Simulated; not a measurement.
Space group Fm-3m (No. 225). a = 6.404 Å, b = 6.404 Å, c = 6.404 Å, α = 90.00°, β = 90.00°, γ = 90.00°
| atom | site | symmetry | x | y | z |
| --- | --- | --- | --- | --- | --- |
| In | 8c | -43m | 0.2500 | 0.7500 | 0.7500 |
| Pt | 4a | m-3m | 0.0000 | 0.0000 | 0.0000 |

Equation of state of this In$_{2}$Pt structure (not necessarily the ground state), with shape and atoms relaxed at each volume where symmetry leaves them free. It has no gap at any of these volumes. All numbers below come from DFT r2SCAN, scalar-relativistic, plane waves, PAW.

Cutoff 500 eV; k points 12×12×12 on the computed 3-atom cell (Γ-centred); Gaussian smearing, width 0.10 eV; no spin polarisation.

| V (Å³/atom) | E − E(largest V) (meV/atom) | P (GPa) |
| --- | --- | --- |
| 20.576 | 6.80 | 7.81 |
| 21.233 | -16.29 | 3.55 |
| 21.890 | -23.42 | 0.00 |
| 22.546 | -17.25 | -2.94 |
| 23.203 | 0.00 | -5.37 |

**Question.** Fit a third-order Birch–Murnaghan equation to E(V).

**Answer.** V0 = 21.89 Å³/atom, B0 = 108 GPa, B0' = 5.1.

Spin-orbit coupling is left out, which matters for the bands of heavy elements.

Wall-clock times with 3 atoms in the input, where recorded: r2SCAN single point (4 runs), 17 to 19 s each; r2SCAN cell relaxation, 90 s. They ran on one thread of Arm Neoverse V1. Each time covers all that its run computed. The hosts were shared with other jobs. The program was a development build.
